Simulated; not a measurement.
# K2PdC4S4N4, one structure, two calculations

Cell: an entry of the Crystallography Open Database (COD), its atoms then relaxed with PBE in this cell.

Space group P2_1/c (No. 14); a = 4.2800, b = 12.9000, c = 11.1100 Å, β = 98.20°.

```
site  Wyckoff  site symmetry       x       y       z
   K       4e              1  0.7205  0.8569  0.5322
  Pd       2a             -1  0.0000  0.0000  0.0000
  C7       4e              1  0.0328  0.9246  0.2768
 C11       4e              1  0.2342  0.8431  0.7979
 S15       4e              1  0.1444  0.8359  0.9384
 S19       4e              1  0.7815  0.9067  0.1503
 N23       4e              1  0.2975  0.8431  0.6983
 N27       4e              1  0.1928  0.9338  0.3718
```

One atom of each set is listed.

First run. Method: Kohn–Sham DFT, PBE, plane waves and PAW, scalar-relativistic, 420 eV cutoff, Γ-centred 7×3×3 k-points, Fermi–Dirac smearing 0.02 eV.

```tsv
site	V_zz (10²¹ V/m²)	η
K	-1.21	0.77
Pd	-9.90	0.35
C7	-2.92	0.05
C11	-2.74	0.09
S15	21.0	0.71
S19	20.6	0.88
N23	-5.69	0.49
N27	-5.22	0.57
```

Second run. The same atoms and settings, except that the functional is r2SCAN and the cutoff is 500 eV.

Problem. Given the first result, estimate the second.

Solution. 

```csv
site,V_zz,η,change of V_zz
K,-1.26,0.76,-0.05
Pd,-9.70,0.37,+0.20
C7,-3.25,0.02,-0.33
C11,-3.06,0.10,-0.32
S15,21.4,0.66,+0.39
S19,21.1,0.84,+0.43
N23,-5.77,0.49,-0.08
N27,-5.29,0.57,-0.07
```

The largest change of V_zz is on S19, from 20.6 to 21.1. In per cent, |V_zz| changes by +5 on K, -2 on Pd, +11 to +12 on C, +2 on S, +1 to +2 on N (all sites that start above 0.5).

Without spin–orbit coupling (the program notes it for Pd) the gradients can shift by some per cent, and by up to a factor of two, as the program warns. With these PAW files V_zz is typically within 2 to 3 % of all-electron values, but misses above 10 % occur on Pd. The database positions were far from equilibrium, so the relaxed structure may not be the compound's real one.
For the second run: The largest force is 0.9 eV/Å, so the atoms aren't at the calculated equilibrium and relaxing them would move these values.

Of two timed runs behind this (inputs of 30 atoms), the shorter needed 6.2 min of wall time and the longer 13 min, on one thread of Arm Neoverse V2. Launch command: `dft run input.yaml --threads 1 --pin off --max-ram 3072MiB --backend cpu --events-out ev --progress --plain --runs-dir out`. The hosts were shared, so the times are rough. The program was a development build.
